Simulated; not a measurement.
**Sr2SnO4: the cell at several levels of theory**

The task here is to estimate one member of a computed series from the others.

The COD entry's cell or inner coordinates are ideal or old and differ from later refinements, so a difference from it is no clean test against experiment.

Program: an electronic-structure code. PAW datasets, plane waves, zero pressure. No spin polarisation and no zero-point or thermal motion.

## The system as given

This is the cell as the run starts from it, not yet at rest; its lengths are not the crystal's.

It is tetragonal, I4/mmm (No. 139); conventional cell a = 4.037 Å, c = 12.530 Å, 14.59 Å³ an atom. Near Sr stand 9 O at 2.51–2.86 Å; near Sn stand 6 O at 1.92–2.02 Å; near O stand 1 Sn at 1.92 Å and 5 Sr at 2.51–2.86 Å; near O stand 2 Sn at 2.02 Å and 4 Sr at 2.73 Å.

Coordinates:

```
CELL_PARAMETERS angstrom
-2.01850 2.01850 6.26500
2.01850 -2.01850 6.26500
2.01850 2.01850 -6.26500
ATOMIC_POSITIONS crystal
Sr 0.35300 0.35300 0.00000
Sr 0.64700 0.64700 0.00000
Sn 0.00000 0.00000 0.00000
O 0.15300 0.15300 0.00000
O 0.84700 0.84700 0.00000
O 0.00000 0.50000 0.50000
O 0.50000 0.00000 0.50000
```

Set-up of the first run:

input.yaml

```yaml
crystal:
  lattice:
    - [-2.0185, 2.0185, 6.265]
    - [2.0185, -2.0185, 6.265]
    - [2.0185, 2.0185, -6.265]
  atoms:
    - { symbol: Sr, position: [0.353, 0.353, 0.0] }
    - { symbol: Sr, position: [0.647, 0.647, 0.0] }
    - { symbol: Sn, position: [0.0, 0.0, 0.0] }
    - { symbol: O, position: [0.153, 0.153, 0.0] }
    - { symbol: O, position: [0.847, 0.847, 0.0] }
    - { symbol: O, position: [0.0, 0.5, 0.5] }
    - { symbol: O, position: [0.5, 0.0, 0.5] }
kpoints:
  mp_grid: { grid: [8, 8, 8] }
hamiltonian:
  xc: pbe
scf:
  occupations: { method: fermi_dirac, width: 0.02 }
relax:
  f_tol: 0.005
  cell: {}
```

On the command line:

```
> dft run input.yaml --threads 4 --pin off --max-ram 7372MiB --backend cpu --events-out ev --progress --plain --runs-dir out
```

Steps of the session up to this table: Relaxing with PBE; r2SCAN: cell and atoms; Relaxing with PBEsol; Relaxation with LDA.

One of the session's tables, all rows but one given; the rest of the session is left out.

```
 level  a (Å)   c (Å)  volume (Å³/atom)
   PBE  4.114  12.667            15.311
r2SCAN  4.057  12.623            14.838
PBEsol      ?       ?                 ?
   LDA  4.013  12.405            14.268
```

Q: Estimate the row for PBEsol from the others.

**Answer.** a (Å): 4.059; c (Å): 12.521; volume (Å³/atom): 14.735. In the column «a (Å)» it lies between r2SCAN (4.057) and PBE (4.114).

What this shows: The first relaxation changed the volume by +5.0 % from the start. LDA gives the smallest cell and PBE the largest; they differ by 7.3 % in volume, a mean of 2.4 % in length.

Wall times with 7 atoms in the input: PBEsol relaxation, 36 s; PBE relaxation, 44 s; r2SCAN relaxation, 46 s; LDA relaxation, 60 s. They ran on 4 threads of Arm Neoverse V1. The times give a sense of scale, and aren't a controlled comparison. The hosts were shared, so the times are rough. The program was a development build.
